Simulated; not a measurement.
# KF (Fm-3m): a single-point run

Wanted: a converged single-point run for KF (Fm-3m), and a check of what comes out. The structure is shown as the input types it.

Method: DFT PBE, scalar-relativistic, plane waves, PAW.

1 further run of the same task is left out (set aside as unsound or not needed). Runs told in other sessions of the task aren't counted.

### 1 Starting point

The structure is cubic, space group Fm-3m (No. 225). The conventional cell has a = 10.104 Å, b = 10.104 Å, c = 10.104 Å, α = 90.00°, β = 90.00°, γ = 90.00°.

Coordinates:

```cif
data_structure
_symmetry_space_group_name_H-M 'P 1'
_symmetry_Int_Tables_number 1
_cell_length_a 7.1449
_cell_length_b 7.1449
_cell_length_c 7.1449
_cell_angle_alpha 60.000
_cell_angle_beta 60.000
_cell_angle_gamma 60.000
_cell_volume 257.91
loop_
_atom_site_label
_atom_site_type_symbol
_atom_site_fract_x
_atom_site_fract_y
_atom_site_fract_z
_atom_site_occupancy
K1 K 0.00000 0.00000 0.00000 1
F1 F 0.50000 0.50000 0.50000 1
```

### 2 The calculation

input.yaml reads:

```yaml
crystal:
  lattice:
    - [0.0, 5.05218144, 5.05218144]
    - [5.05218144, 0.0, 5.05218144]
    - [5.05218144, 5.05218144, 0.0]
  atoms:
    - { symbol: K, position: [0.0, 0.0, 0.0] }
    - { symbol: F, position: [0.5, 0.5, 0.5] }
basis:
  ecutwfc: 420
  ecutrho_ratio: 4
kpoints:
  mp_grid: { grid: [8, 8, 8] }
hamiltonian:
  xc: pbe
scf:
  occupations: { method: gaussian, width: 0.05 }
  max_iter: 75
output:
  forces: true
  stress: true
```

On the command line:

```
dft run input.yaml --threads 4 --pin off --max-ram 8192MiB --backend cpu --events-out ev --progress --plain --runs-dir out
```

Q: Will this input give a usable result? If not, why, and what should change?

The run converged and reported no error. That alone doesn't make the input a sound one.

Lengths in bohr were typed where ångström are read, so every distance is 1.89 times too long and the bonds are broken. The shortest distance in the input is 5.05 Å, between atoms 1 (K) and 2 (F).

What to do: divide the lengths by 1.8897.

Timing: of two timed runs behind this (inputs of 2 atoms), the shorter took 0.98 s of wall time and the longer 1.6 s, on 4 threads of Arm Neoverse V1. For example: PBE single point, 0.98 s. The hosts were shared, and the program was a development build.
